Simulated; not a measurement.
Crystal: ScAl3.

```
Sc Al
1.0
     4.08781    0.00000    0.00000
     0.00000    4.08781    0.00000
     0.00000    0.00000    4.08781
Sc Al
1 3
Direct
  0.00000 0.00000 0.00000
  0.50000 0.50000 0.00000
  0.00000 0.50000 0.50000
  0.50000 0.00000 0.50000
```

The cell is a database's computed one.

Base run:

```yaml
Program: an electronic-structure code
Functional: r2SCAN
Potentials_or_basis: all-electron LAPW, scalar-relativistic
Cutoff: 164 eV (chosen from the basis error)
Basis_error_allowed: 0.002 eV/atom
k_mesh: 7 × 7 × 7
Occupations: fermi-dirac, width 0.05 eV
Spin: no spin polarisation
```

Its results: pressure -0.1 GPa.

Task: The run is repeated on the same cell with these changes: functional from r2SCAN to LDA. What comes out?

Result: Pressure -3.7 GPa.

Run times: of two timed runs behind this (inputs of 4 atoms), the shorter took 22 s of wall time and the longer 36 s, on 2 threads of Intel Xeon at 2.5 GHz (Skylake/Cascade Lake). The hosts were shared, and the program was a development build.
